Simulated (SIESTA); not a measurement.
## AlAs under changes of volume

One of the cells (23.128 Å³/atom); the others are scaled copies at fixed shape and fractional positions:

```xyz
2
Lattice="0.0000 2.8491 2.8491 2.8491 0.0000 2.8491 2.8491 2.8491 0.0000" Properties=species:S:1:pos:R:3 pbc="T T T"
As    4.2737    4.2737    4.2737
Al    0.0000    0.0000    0.0000
```

```yaml
Program: SIESTA 5.4.2
Functional: PBEsol
Potentials_or_basis: PseudoDojo 0.4 standard (PBEsol files)
Basis: DZP (energy shift 0.003 Ry; two zetas on semicore shells)
Grid_cutoff: 500 Ry
Energy_shift: 0.003 Ry
k_mesh: 8 × 8 × 8
Occupations: fermi-dirac, width 0.05 eV
Spin: no spin polarisation
```

```tsv
volume (Å³/atom)	energy over the lowest point (meV/atom)	pressure (GPa)	gap on the mesh (eV)
21.314	?	?	?
21.768	19.46	5.0	1.38
22.221	8.17	3.1	1.42
23.128	0.00	-0.1	1.47
23.582	2.27	-1.5	1.50
24.035	8.18	-2.7	1.52
```

What does the run at 21.314 Å³/atom give?

Energy over the lowest point 36.22 meV/atom; pressure 6.9 GPa; gap on the mesh 1.35 eV.

Worked out: A Birch-Murnaghan fit of order 3 (a polynomial in V^(-2/3)) to the other rows has its minimum at 23.10 Å³/atom with B0 = V·E''(V) = 74 GPa and B' = 4.1. It gives 36.31 meV/atom at 21.314 Å³/atom, against the run's 36.22, and -dE/dV = 7.0 GPa, against 6.9. A straight line through the other rows of the gap, of slope 1.4 eV per unit of ln V, extrapolates to 1.36 eV, against the run's 1.35.

Energies are extrapolated to zero smearing.

Caveats: the basis of atomic orbitals isn't converged, which shifts pressures, moduli and gaps.

A mesh can miss the band edges. Spin-orbit coupling on As is left out.

Run times: 6 timed runs behind this (PBEsol single point; inputs of 2 atoms) took 38 to 46 s of wall time each (median 40 s), on one thread of Arm Neoverse V1. Launch command of the longest: `siesta < AlAs.fdf > AlAs.out 2>&1`. The hosts were shared with other jobs, which can slow a run.
